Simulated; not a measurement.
## SiC (Moissanite 3C) under changes of volume

One of the cells (10.346 Å³/atom); the others are scaled copies at fixed shape and fractional positions:

```
CELL_PARAMETERS angstrom
0.00000 2.17900 2.17900
2.17900 0.00000 2.17900
2.17900 2.17900 0.00000
ATOMIC_POSITIONS crystal
Si 0.00000 0.00000 0.00000
C 0.75000 0.75000 0.75000
```

| Property | Result |
| --- | --- |
| Program | unnamed code |
| Functional | r2SCAN |
| Potentials or basis | all-electron LAPW, scalar-relativistic |
| Cutoff | 349 eV (chosen from the basis error) |
| Basis error allowed | 0.001 eV/atom |
| k mesh | 10 × 10 × 10 |
| Occupations | fermi-dirac, width 0.05 eV |
| Spin | no spin polarisation |

| volume (Å³/atom) | energy over the lowest point (meV/atom) | pressure (GPa) | gap on the mesh (eV) |
| --- | --- | --- | --- |
| 9.725 | 28.20 | 15.5 | 1.68 |
| 9.932 | 11.92 | 9.8 | 1.70 |
| 10.139 | 2.75 | 4.5 | 1.71 |
| 10.346 | 0.00 | -0.2 | 1.72 |
| 10.553 | ? | ? | ? |
| 10.760 | 11.47 | -8.4 | 1.75 |
| 10.967 | 24.64 | -11.9 | 1.76 |

Q: What does the run at 10.553 Å³/atom give?

A: Energy over the lowest point 3.09 meV/atom; pressure -4.5 GPa; gap on the mesh 1.74 eV.

Worked out: A Birch-Murnaghan fit of order 3 (a polynomial in V^(-2/3)) to the other rows has its minimum at 10.34 Å³/atom with B0 = V·E''(V) = 226 GPa and B' = 3.9. It gives 3.09 meV/atom at 10.553 Å³/atom, against the run's 3.09, and -dE/dV = -4.5 GPa, against -4.5. A straight line through the other rows of the gap, of slope 0.652 eV per unit of ln V, gives 1.74 eV, against the run's 1.74.

Energies are extrapolated to zero smearing.

A mesh can miss the band edges.

Time and hardware: 7 timed runs behind this (r2SCAN single point; inputs of 2 atoms) needed 19 to 25 s of wall time each (median 21 s), on one thread of Intel Xeon at 2.5 GHz (Skylake/Cascade Lake). Launch command: `dft run input.yaml --threads 1 --pin off --max-ram 3072MiB --backend cpu --events-out ev --progress --plain --runs-dir out`. The hosts were shared, so the times are rough. The program was a development build.
